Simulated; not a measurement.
Straining VH

Level of theory: DFT PBE, scalar-relativistic, plane waves, PAW. (420 eV cutoff, 16×16×10 k-mesh, Gaussian smearing of 0.10 eV, no spin polarisation)

The relaxed crystal:

```yaml
crystal:
  lattice:
    - [1.97177, 1.97177, 0.00000]
    - [-1.97177, 1.97177, 0.00000]
    - [0.00000, 0.00000, 3.94354]
  atoms:
    - { symbol: V, position: [0.00000, 0.00000, 0.00000] }
    - { symbol: V, position: [0.50000, 0.50000, 0.50000] }
    - { symbol: H, position: [0.50000, 0.50000, 0.00000] }
    - { symbol: H, position: [0.00000, 0.00000, 0.50000] }
```

Deformation: all cell vectors scaled alike, the atoms relaxed, all within the symmetry that the strain leaves. Energies are extrapolated to zero smearing. On this cell's mesh the reference holds a stress of up to 0.13 GPa.

| strain (%) | ΔE (meV/atom) | a (Å) | b (Å) | c (Å) |
| --- | --- | --- | --- | --- |
| -6.0 | 185.3 | 2.621 | 2.621 | 3.707 |
| -4.0 | 77.8 | 2.677 | 2.677 | 3.786 |
| -2.0 | 18.5 | 2.733 | 2.733 | 3.865 |
| +0.0 | 0.0 | 2.789 | 2.789 | 3.944 |
| +2.0 | 15.8 | 2.844 | 2.844 | 4.022 |
| +4.0 | 60.4 | 2.900 | 2.900 | 4.101 |
| +6.0 | 128.7 | 2.956 | 2.956 | 4.180 |

(1) What stiffness (1/V) d²E/dε² at zero strain does a cubic fit over all points give?

## Answers

(1) A cubic fit gives (1/V) d²E/dε² = 1825 GPa at zero strain (nine times the bulk modulus at fixed shape).

Timing: 7 of the runs behind this (PBE single point; inputs of 4 atoms) needed 4.1 to 7.5 s of wall time each (median 6.6 s), on one thread (processor not recorded). The program was a development build.
